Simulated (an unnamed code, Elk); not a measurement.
## Density of states of Ni

```
Ni
1.0
     0.00000    1.76795    1.76795
     1.76795    0.00000    1.76795
     1.76795    1.76795    0.00000
Ni
1
Direct
  0.00000 0.00000 0.00000
```

The cell comes from COD entry 2100640, which wasn't checked; take it as a given geometry.

Runs of this kind can end on a higher state of the open shell or of the magnetic order, so this needn't be the ground state of the method.

All numbers below come from DFT, PBE, all-electron APW+lo, Dirac cores, scalar-relativistic bands (Elk 11.2.3 with local patches).

Numerical set-up: a Γ-centred 14×14×14 k mesh, Fermi–Dirac smearing of 0.0272 eV, R·Kmax = 8 on the mean sphere radius, lmax = 10, spin-polarised from start moments Ni up, ending with a cell moment of 0.62 μB; the unnamed code's LAPW agrees with Elk's plain run of this crystal in finding no gap and within 0.2 μB a magnetic atom in the moment (where the two part, Elk's levels and gaps are left out).

States per eV and cell, averaged over 0.6 eV, from -5.5 to 3.5 eV, with energies (bin centres) from the Fermi level; empty bins are left out. The partial columns, the largest 4 alone, are parts inside the muffin-tin spheres by angular momentum, or the part between the spheres (interstitial), summed over atoms of an element and both spins.

```json
{"E (eV)": "-5.3", "spin-up": "0.15", "spin-down": "0.12", "Ni d": "0.06", "interstitial": "0.11", "Ni p": "0.03", "Ni s": "0.07"}
{"E (eV)": "-4.8", "spin-up": "0.35", "spin-down": "0.19", "Ni d": "0.24", "interstitial": "0.17", "Ni p": "0.04", "Ni s": "0.10"}
{"E (eV)": "-4.2", "spin-up": "0.70", "spin-down": "0.43", "Ni d": "0.71", "interstitial": "0.26", "Ni p": "0.05", "Ni s": "0.10"}
{"E (eV)": "-3.6", "spin-up": "0.90", "spin-down": "0.62", "Ni d": "1.14", "interstitial": "0.27", "Ni p": "0.06", "Ni s": "0.05"}
{"E (eV)": "-3.0", "spin-up": "1.02", "spin-down": "0.81", "Ni d": "1.48", "interstitial": "0.25", "Ni p": "0.07", "Ni s": "0.01"}
{"E (eV)": "-2.4", "spin-up": "1.45", "spin-down": "0.95", "Ni d": "2.03", "interstitial": "0.27", "Ni p": "0.09", "Ni s": "0.01"}
{"E (eV)": "-1.9", "spin-up": "1.21", "spin-down": "1.36", "Ni d": "2.23", "interstitial": "0.23", "Ni p": "0.08", "Ni s": "0.02"}
{"E (eV)": "-1.3", "spin-up": "1.35", "spin-down": "1.25", "Ni d": "2.39", "interstitial": "0.15", "Ni p": "0.05", "Ni s": "0.01"}
{"E (eV)": "-0.7", "spin-up": "1.51", "spin-down": "1.22", "Ni d": "2.60", "interstitial": "0.09", "Ni p": "0.03", "Ni s": "0.01"}
{"E (eV)": "-0.1", "spin-up": "0.27", "spin-down": "1.37", "Ni d": "1.55", "interstitial": "0.05", "Ni p": "0.02", "Ni s": "0.01"}
{"E (eV)": "0.5", "spin-up": "0.16", "spin-down": "0.62", "Ni d": "0.68", "interstitial": "0.05", "Ni p": "0.03", "Ni s": "0.02"}
{"E (eV)": "1.0", "spin-up": "0.15", "spin-down": "0.19", "Ni d": "0.22", "interstitial": "0.06", "Ni p": "0.04", "Ni s": "0.02"}
{"E (eV)": "1.6", "spin-up": "0.14", "spin-down": "0.17", "Ni d": "0.17", "interstitial": "0.07", "Ni p": "0.05", "Ni s": "0.02"}
{"E (eV)": "2.2", "spin-up": "0.14", "spin-down": "0.15", "Ni d": "0.14", "interstitial": "0.07", "Ni p": "0.06", "Ni s": "0.02"}
{"E (eV)": "2.8", "spin-up": "0.13", "spin-down": "0.14", "Ni d": "0.11", "interstitial": "0.08", "Ni p": "0.06", "Ni s": "0.02"}
{"E (eV)": "3.3", "spin-up": "0.12", "spin-down": "0.13", "Ni d": "0.09", "interstitial": "0.07", "Ni p": "0.06", "Ni s": "0.01"}
```

(1) Which of the resolved shells contributes most within 0.3 eV of the Fermi level?

(2) Where is the centre of the filled Ni d states between -15 eV and the top of the filled states?

## Answers

(1) Ni d, with 94 % of all states there; Ni p follows with 2 %.

(2) -1.96 eV from the Fermi level.

Wall time of the runs: unnamed code, 67 s on one thread (processor not recorded). Some hosts were shared, and the unnamed code was a development build.
